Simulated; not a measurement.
## TiAu: the effect of functional

The system is TiAu.

```
Au Ti
1.0
     3.32226    0.00000    0.00000
     0.00000    3.32226    0.00000
     0.00000    0.00000    6.10292
Au Ti
2 2
Direct
  0.50000 0.00000 0.63966
  0.00000 0.50000 0.36034
  0.50000 0.00000 0.13550
  0.00000 0.50000 0.86450
```

Measurements of this composition are mostly on another form, of space group No. 51.

Alike in all runs:

- Program: an electronic-structure code
- Task: band structure
- Potentials or basis: all-electron LAPW, scalar-relativistic
- Basis error allowed: 0.002 eV/atom
- k mesh: 8 × 8 × 5
- Occupations: fermi-dirac, width 0.05 eV
- Spin: no spin polarisation

```tsv
functional	cutoff	pressure (GPa)	largest force (eV/Å)
PBEsol	244 eV (chosen from the basis error)	-3.7	0.02
LDA	243 eV (chosen from the basis error)	?	?
r2SCAN	244 eV (chosen from the basis error)	-0.1	0.03
```

Q: What does the run with functional LDA give?

A: Pressure -8.1 GPa; largest force 0.07 eV/Å.

Wall time of the runs with 4 atoms in the input: LDA band structure, 32 s; PBEsol band structure, 34 s; r2SCAN band structure, 37 s. They ran on 2 threads of AMD EPYC 7R43 (Zen 3). The times give a sense of scale, and aren't a controlled comparison. The hosts were shared, and the program was a development build.
